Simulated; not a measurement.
Runs of the program on CsO2. Symmetry: I4/mmm, No. 139, tetragonal system. The conventional cell has a = 4.477 Å, b = 4.477 Å, c = 7.350 Å, α = 90.00°, β = 90.00°, γ = 90.00°. Cs (site symmetry 4/mmm) has 10 O at 3.08 to 3.22 Å as nearest neighbours. Around O (site symmetry 4mm) lie 1 O at 1.19 Å.

```tsv
level	cutoff (eV)	gap on the mesh (eV)	pressure (GPa)	largest force (eV/Å)
revPBE	420	none	9.2	9.60
BLYP	420	none	8.7	9.64
LDA	420	none	(b)	7.80
PBEsol	420	none	5.4	(a)
r2SCAN	500	none	6.1	8.92
RPBE	420	none	9.7	9.72
```

Alike in all rows: task band structure; potentials or basis built-in PAW; no spin polarisation; cell as given; k mesh 8 × 8 × 8; smearing fermi-dirac 0.05 eV.

Task: Estimate the missing entries.

Result: (a) 8.61; (b) 3.0.

Caveats: spin-orbit coupling is left out, which moves the levels of the heavy elements; an odd number of electrons without spin polarisation forces a metal; a magnetic or distorted state may lie lower; the PAW data sets come from PBE, with cores solved anew for the run's functional, which leaves a small shift of forces and pressure.

A k mesh can miss the band edges, and the runs leave out spin-orbit coupling on Cs.

A gap of «none» marks a metal or a gap under the smearing width.

Runs at the PBE level aren't shown here.

Wall time of the runs with 3 atoms in the input: PBEsol band structure, 4.4 s; LDA band structure, 4.5 s; revPBE band structure, 4.7 s; RPBE band structure, 5.5 s; BLYP band structure, 5.8 s; r2SCAN band structure, 10 s. They ran on 2 threads of Arm Neoverse V2. Each time covers all that its run computed. The hosts were shared with other jobs. The program was a development build.
